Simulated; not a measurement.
# Mo2C (P-3m1) in the unnamed code: convergence with wavefunction cutoff

Aim: find how far wavefunction cutoff must go before the results for Mo2C settle, at r2SCAN. This setting moves, with any that are tied to it; all else stays.

Everything below comes from runs of the unnamed code. Logs are shortened: lines on timing, memory, paths and dates and some standing lists are left out, and cuts for length are marked.

**1. Starting point**

It takes space group P-3m1 (No. 164, trigonal). Conventional cell: a = 3.056 Å, b = 3.056 Å, c = 4.639 Å, α = 90.00°, β = 90.00°, γ = 120.00°. Mo (site symmetry 3m) is surrounded by 3 C at 2.11 Å. C (site symmetry -3m) is surrounded by 6 Mo at 2.11 Å.

The cell comes from a database or a generator and needn't be the stable form of this composition.

**2. With wavefunction cutoff 400 eV**

input.yaml

```yaml
crystal:
  lattice:
    - [3.0560497016, 0.0, 0.0]
    - [-1.5280248508, 2.6466166768, 0.0]
    - [0.0, 0.0, 4.63895685]
  atoms:
    - { symbol: Mo, position: [0.6666666667, 0.3333333333, 0.75023157] }
    - { symbol: Mo, position: [0.3333333333, 0.6666666667, 0.24976843] }
    - { symbol: C, position: [0.0, 0.0, 0.5] }
hamiltonian:
  xc: r2scan
  pseudopotentials: { kind: paw, source: jth }
kpoints:
  mp_grid: { grid: [8, 8, 5] }
scf:
  occupations: { method: gaussian, width: 0.1 }
output:
  forces: true
  stress: true
  eigenvalues: true
basis:
  ecutwfc: "400 eV"
```

Potentials or basis: JTH PAW.

Launch:

```console
dft run input.yaml --threads 2 --pin off --max-ram 5632MiB --backend cpu --events-out ev --progress --plain --runs-dir out
```

It took 2.1 s on 2 threads of Arm Neoverse V2, shared host; peak memory 0.44 GiB.

Results:

```yaml
Free_energy: -10177.4873 eV
Pressure: 1.0 GPa
Largest_force: 0.077 eV/Å
Band_gap_on_the_k_mesh: none (metal or under the smearing width)
```

**3. With wavefunction cutoff 500 eV**

Changes to input.yaml since step 2:

```diff
@@ -21,2 +21,2 @@
 basis:
-  ecutwfc: "400 eV"
+  ecutwfc: "500 eV"
```

Potentials or basis: JTH PAW.

Launch:

```console
dft run input.yaml --threads 2 --pin off --max-ram 5632MiB --backend cpu --events-out ev --progress --plain --runs-dir out
```

It took 2.6 s on 2 threads of Arm Neoverse V2, shared host; peak memory 0.5 GiB.

Results:

| Quantity | Value |
| --- | --- |
| Free energy | -10177.4991 eV |
| Pressure | 1.0 GPa |
| Largest force | 0.078 eV/Å |
| Band gap on the k mesh | none (metal or under the smearing width) |

**4. With wavefunction cutoff 600 eV**

Changes to input.yaml since step 3:

```diff
@@ -21,2 +21,2 @@
 basis:
-  ecutwfc: "500 eV"
+  ecutwfc: "600 eV"
```

Launch:

```console
dft run input.yaml --threads 2 --pin off --max-ram 5632MiB --backend cpu --events-out ev --progress --plain --runs-dir out
```

Run time: 3.6 s. Hardware: 2 threads of Arm Neoverse V2, shared host; peak memory 0.6 GiB.

What came out:

- Free energy: -10177.5035 eV
- Pressure: 1.0 GPa
- Largest force: 0.078 eV/Å
- Band gap on the k mesh: none (metal or under the smearing width)

**5. With wavefunction cutoff 700 eV**

Changes to input.yaml since step 4:

```diff
@@ -21,2 +21,2 @@
 basis:
-  ecutwfc: "600 eV"
+  ecutwfc: "700 eV"
```

Launch:

```console
dft run input.yaml --threads 2 --pin off --max-ram 5632MiB --backend cpu --events-out ev --progress --plain --runs-dir out
```

Wall time 4.6 s (2 threads of Arm Neoverse V2, shared host); peak memory 0.74 GiB.

Results:

```
Free energy            : -10177.5150 eV
Pressure               : 1.0 GPa
Largest force          : 0.077 eV/Å
Band gap on the k mesh : none (metal or under the smearing width)
```

**6. With wavefunction cutoff 850 eV**

Changes to input.yaml since step 5:

```diff
@@ -21,2 +21,2 @@
 basis:
-  ecutwfc: "700 eV"
+  ecutwfc: "850 eV"
```

Potentials or basis: JTH PAW.

Launch:

```console
dft run input.yaml --threads 2 --pin off --max-ram 5632MiB --backend cpu --events-out ev --progress --plain --runs-dir out
```

Wall time 6.8 s (2 threads of Arm Neoverse V2, shared host); peak memory 0.94 GiB.

The run converged. Its results:

* Free energy: -10177.5234 eV
* Pressure: 1.0 GPa
* Largest force: 0.078 eV/Å
* Band gap on the k mesh: none (metal or under the smearing width)

**7. With wavefunction cutoff 1000 eV**

Changes to input.yaml since step 6:

```diff
@@ -21,2 +21,2 @@
 basis:
-  ecutwfc: "850 eV"
+  ecutwfc: "1000 eV"
```

Launch:

```console
dft run input.yaml --threads 2 --pin off --max-ram 5632MiB --backend cpu --events-out ev --progress --plain --runs-dir out
```

Run time: 7.6 s. Hardware: 2 threads of Arm Neoverse V2, shared host; peak memory 1 GiB.

It converged, with:

```yaml
Free_energy: -10177.5292 eV
Pressure: 1.0 GPa
Largest_force: 0.080 eV/Å
Band_gap_on_the_k_mesh: none (metal or under the smearing width)
```

**8. With wavefunction cutoff 1200 eV**

Changes to input.yaml since step 7:

```diff
@@ -21,2 +21,2 @@
 basis:
-  ecutwfc: "1000 eV"
+  ecutwfc: "1200 eV"
```

Launch:

```console
dft run input.yaml --threads 2 --pin off --max-ram 5632MiB --backend cpu --events-out ev --progress --plain --runs-dir out
```

Run time: 8.4 s. Hardware: 2 threads of Arm Neoverse V2, shared host; peak memory 1.3 GiB.

It converged, with:

| Quantity | Value |
| --- | --- |
| Free energy | -10177.5342 eV |
| Pressure | 1.0 GPa |
| Largest force | 0.080 eV/Å |
| Band gap on the k mesh | none (metal or under the smearing width) |

**9. With wavefunction cutoff 1400 eV**

Changes to input.yaml since step 8:

```diff
@@ -21,2 +21,2 @@
 basis:
-  ecutwfc: "1200 eV"
+  ecutwfc: "1400 eV"
```

Potentials or basis: JTH PAW.

Launch:

```console
dft run input.yaml --threads 2 --pin off --max-ram 5632MiB --backend cpu --events-out ev --progress --plain --runs-dir out
```

Wall time 11 s (2 threads of Arm Neoverse V2, shared host); peak memory 1.5 GiB.

The run converged. Its results:

```yaml
Free_energy: -10177.5368 eV
Pressure: 1.0 GPa
Largest_force: 0.081 eV/Å
Band_gap_on_the_k_mesh: none (metal or under the smearing width)
```

**10. With wavefunction cutoff 1700 eV**

Changes to input.yaml since step 9:

```diff
@@ -21,2 +21,2 @@
 basis:
-  ecutwfc: "1400 eV"
+  ecutwfc: "1700 eV"
```

Potentials or basis: JTH PAW.

Launch:

```console
dft run input.yaml --threads 2 --pin off --max-ram 5632MiB --backend cpu --events-out ev --progress --plain --runs-dir out
```

The log of the run:

```text
Warning: basis.ecutwfc = 1700 eV is below the records' recommended 1800 eV, and the density's cutoff is lower with it unless basis.ecutrho_ratio is high enough to keep the records' density cutoff: compare with a run at a higher cutoff
Warning: the checks of this Mo dataset prove no rule for summing its radial tables, as where they were carried onto another mesh than they were made on, and Gregory's rule is taken, under which a leading mesh point left out moves its sums only by what lay on the interval it spanned. That does not make them correct, and they differ from Quantum ESPRESSO's on this file; a re-export a fraction of a mesh step off can move them. hamiltonian.pseudopotentials.radial_quadrature: simpson_from_first_knot sums it by `pw.x`'s rule; on a PAW file no value gives `pw.x`'s numbers. What more to know: hamiltonian.pseudopotentials.radial_quadrature, in the input reference
Warning: the checks of this C dataset prove no rule for summing its radial tables, as where they were carried onto another mesh than they were made on, and Gregory's rule is taken, under which a leading mesh point left out moves its sums only by what lay on the interval it spanned. That does not make them correct, and they differ from Quantum ESPRESSO's on this file; a re-export a fraction of a mesh step off can move them. hamiltonian.pseudopotentials.radial_quadrature: simpson_from_first_knot sums it by `pw.x`'s rule; on a PAW file no value gives `pw.x`'s numbers. What more to know: hamiltonian.pseudopotentials.radial_quadrature, in the input reference
Warning: RAYON_NUM_THREADS=2 ignored (pool sized by the plan → 2); use --threads N
Engine: dft, aarch64-unknown-linux-gnu
Pseudopotentials: kind: paw
Pseudopotential: Mo, paw, valence charge 14, recommended cutoff 1800 eV (normal), Mo.paw
Pseudopotential: C, paw, valence charge 4, recommended cutoff 780 eV (normal), C.paw
Functional definition: r2SCAN
  parameter k0 = 0.174
  parameter k1 = 0.065
  parameter a1 = 4.9479
  exchange = r2scan_x(k0 = k0, k1 = k1, a1 = a1)
  correlation = r2scan_c
Crystal: 3 atoms, lattice volume = 37.521 Å³
Basis set: ecut = 1700 eV, 6013 PW (Γ), exchange–correlation on 240×240×360 points (64 copies of the dense FFT grid, shifted against one another)
Bands: 20, of which v1, the nominal top of the filled ones, is band 16 counted from 1 (15 counted from 0)
Symmetry: 12 space group operations
Space group: P-3m1 (ITA 164), of the structure as read, at distance tolerance 3.3e-5 Å
k-points: 40 of 320
Non-local potential: Mo, projectors of the file, l = 0: 2, l = 1: 2, l = 2: 2
Non-local potential: C, projectors of the file, l = 0: 2, l = 1: 2
PAW form: soft (Blöchl's): semilocal exchange-correlation on the pseudo side does not see the compensation charge
PAW frozen core: Mo, regenerated for the run's functional (the file was generated under x = pbe(κ = 0.804, μ = 0.2195149727645171), c = pbe(β = 0.06672455060314922))
PAW frozen core: C, regenerated for the run's functional (the file was generated under x = pbe(κ = 0.804, μ = 0.2195149727645171), c = pbe(β = 0.06672455060314922))
PAW one-centre angular grid: Mo, 590 points (default); XC on 160 Gauss nodes
PAW one-centre angular grid: C, 302 points (default); XC on 160 Gauss nodes
Initial density: superposition of atomic densities (chi_scale 0.1, normalization cell, long waves kept (reshape's long-wave potential 0.01 eV rms))
Initial wavefunctions: pseudopotential atomic-orbital guess
Functional: x = r2scan, c = r2scan; τ floored in thin density (d = 2e-4 eV/Å³)
SCF iter   1: F=—  HF=-10180.511145 eV  |F-HF|=—  |Δ(HF+E_count)|=         —  Δρ=1.57e-1  dr2=1.31e1  dr2_τ=9.21e-1  ethr=3.10e-3  ⟨swp⟩=7.1  Hψ=4717  notcnv=0
preconditioner: auto → none  [metal: Δε(μ)=0.029 eV  Ē_g=7.795 eV  σ=0.100 eV  W_gap=0.16  n_scr=8 (ndim 8)  ℏωp=24.2 eV  f_vac=0.000  D(μ)=1.94/eV (n_scr^D=22)  sad-step TF]
SCF iter   2: F=—  HF=-10177.802618 eV  |F-HF|=—  |Δ(HF+E_count)|=    2.71e0  Δρ=6.15e-2  dr2=1.80e0  dr2_τ=1.44e-1  ethr=3.10e-3  ⟨swp⟩=3.1  Hψ=1888  notcnv=0  defer=7
SCF iter   3: F=—  HF=-10177.501606 eV  |F-HF|=—  |Δ(HF+E_count)|=   3.01e-1  Δρ=1.70e-2  dr2=7.44e-2  dr2_τ=4.13e-3  ethr=3.10e-3  ⟨swp⟩=2.5  Hψ=1798  notcnv=0  defer=8
SCF iter   4: F=—  HF=-10177.554003 eV  |F-HF|=—  |Δ(HF+E_count)|=   5.24e-2  Δρ=1.19e-2  dr2=1.05e-1  dr2_τ=5.27e-3  ethr=2.33e-4  ⟨swp⟩=2.9  Hψ=1681  notcnv=0  defer=8
SCF iter   5: F=—  HF=-10177.539314 eV  |F-HF|=—  |Δ(HF+E_count)|=   1.47e-2  Δρ=2.30e-3  dr2=3.25e-3  dr2_τ=1.23e-4  ethr=2.33e-4  ⟨swp⟩=2.0  Hψ=1428  notcnv=0  defer=8
SCF iter   6: F=—  HF=-10177.539110 eV  |F-HF|=—  |Δ(HF+E_count)|=   2.04e-4  Δρ=8.08e-4  dr2=3.25e-4  dr2_τ=7.88e-6  ethr=1.02e-5  ⟨swp⟩=2.0  Hψ=1083  notcnv=0  defer=8
SCF iter   7: F=—  HF=-10177.539112 eV  |F-HF|=—  |Δ(HF+E_count)|=   2.66e-6  Δρ=1.01e-4  dr2=3.90e-6  dr2_τ=3.43e-7  ethr=1.01e-6  ⟨swp⟩=2.0  Hψ=1139  notcnv=0  defer=8
SCF iter   8: F=—  HF=-10177.539153 eV  |F-HF|=—  |Δ(HF+E_count)|=   4.05e-5  Δρ=2.71e-5  dr2=2.05e-7  dr2_τ=9.57e-9  ethr=1.22e-8  ⟨swp⟩=2.1  Hψ=1232  notcnv=0  defer=8
SCF iter   9: F=-10177.539153 eV  HF=-10177.539153 eV  |F-HF|=3.33e-9  |Δ(HF+E_count)|=   7.94e-8  Δρ=4.44e-6  dr2=7.61e-9  dr2_τ=2.05e-10  ethr=3.13e-10  ⟨swp⟩=7.9  Hψ=4298  notcnv=0
SCF 1 converged in 9 iterations: F = -10177.539153 eV  dr2 = 7.61e-9
SCF converged after 9 iterations
Free energy (F): -10177.539153 eV
Harris-Foulkes:  -10177.539153 eV  (|F-HF|=3.33e-9)
Internal energy: -10177.530588 eV  (E = F + TS)
E sigma→0 (E₀):  -10177.534871 eV
Entropy (-TS):   -0.008564 eV (-2.855 meV/atom)
Fermi energy:    19.662726 eV
--- Per-component energies (eV) ---
  E_band       = -148.255240
  E_kinetic    = 615.013740
  E_local      = -1979.448602  (includes V_loc(G=0)·N_el)
  E_nonlocal   = 914.016899
  E_hartree    = 612.232373
  E_xc         = -260.183309
  E_vxc        = -370.508908  (∫ρ·V_xc dr)
  E_paw        = -6712.487956  (= ΣΔE_a)
  E_vpaw       = -578.590269  (= ΣTr[D̂ρ^β])
  E_aug_tail   = 0.000037  (compensation charges beyond the density's cutoff)
  E_vtau       = 26.799415  (kinetic-family band-sum trace: ∫τ·v_τ [+ j·A + Jᵃ·Aᵃ] dr)
  E_ewald      = -3366.207619
  E_core_change = -0.466151  (= ΣΔE_core)
  E_smearing   = -0.008564  (= −TS)
  E_closure    = -0.000000  (closes the sum)
  Σ components = -10177.539153   (vs F -10177.539153, Δ=0.00e0)
--- Forces (eV/Å), atoms counted from 1 ---
  atom   1  Mo     0.00000000    -0.00000000     0.08062489
  atom   2  Mo     0.00000000     0.00000000    -0.08062489
  atom   3  C     -0.00000000    -0.00000000     0.00000000
  max |Σ_I F_I| component: 2.63e-31 eV/Å
--- Stress (GPa, compression-positive) ---
        1.549649       0.000000      -0.000000
        0.000000       1.549649      -0.000000
        0.000000      -0.000000      -0.200804
  P = ⅓ Tr σ = 0.9662 GPa (9.662 kbar)
--- Band table (eV; the first three rows and the last of 40) ---
  k-point 0: bands = ["-43.9485", "-43.7679", "-17.7998", "-17.0319", "-17.0319", "-16.8755", "-16.8755", "-16.7122", "5.7393", "12.1094", "14.3654", "14.3654", "16.9050", "18.3929", "18.4029", "18.4029", "18.5521", "18.5521", "20.2796", "20.2796"]
  k-point 1: bands = ["-43.9316", "-43.7853", "-17.7029", "-17.0170", "-17.0170", "-16.8905", "-16.8905", "-16.8208", "5.8777", "12.0132", "14.2444", "14.2444", "16.8800", "18.0215", "18.0412", "18.0412", "19.0230", "19.0230", "20.7512", "20.7512"]
  k-point 2: bands = ["-43.8874", "-43.8304", "-17.4487", "-17.0939", "-16.9782", "-16.9782", "-16.9296", "-16.9296", "6.1183", "11.8176", "14.0771", "14.0771", "16.9076", "17.5656", "17.6159", "17.6159", "20.0870", "20.0870", "21.1329", "21.1329"]
  k-point 39: bands = ["-43.7865", "-43.7787", "-17.6254", "-17.5847", "-17.3973", "-17.2710", "-16.9338", "-16.8971", "6.9384", "12.8239", "13.3028", "14.3086", "16.8027", "17.1475", "17.4291", "19.0978", "20.3316", "20.8095", "22.4812", "22.9736"]
```

Wall time 14 s (2 threads of Arm Neoverse V2, shared host); peak memory 2 GiB.

Results:

```
Free energy            : -10177.5392 eV
Pressure               : 1.0 GPa
Largest force          : 0.081 eV/Å
Band gap on the k mesh : none (metal or under the smearing width)
```

**11. Summary**

```
wavefunction cutoff  energy less the tightest run, at zero smearing (meV/atom)  pressure (GPa)  largest force (eV/Å)  SCF cycles  CPU time (s)  peak memory (GiB)
             400 eV                                                      17.27            1.04                 0.077           9           4.1               0.44
             500 eV                                                      13.34            1.03                 0.078           9           4.9                0.5
             600 eV                                                      11.88            1.02                 0.078           9             7                0.6
             700 eV                                                       8.04            0.99                 0.077           9             9               0.74
             850 eV                                                       5.25            0.98                 0.078           9            13               0.94
            1000 eV                                                       3.30            0.97                 0.080           9            15                  1
            1200 eV                                                       1.64            0.96                 0.080           9            17                1.3
            1400 eV                                                       0.79            0.96                 0.081           9            22                1.5
            1700 eV                                                       0.00            0.97                 0.081           9            27                  2
```

Against the tightest run, the energy stays within 1 meV/atom from 1400 eV on; the pressure stays within 0.1 GPa from 400 eV on; the largest force stays within 0.005 eV/Å from 400 eV on. The tightest run that finished is the yardstick and may itself not be fully converged.

Caveats: the cutoff lies under the one recommended for these potentials.
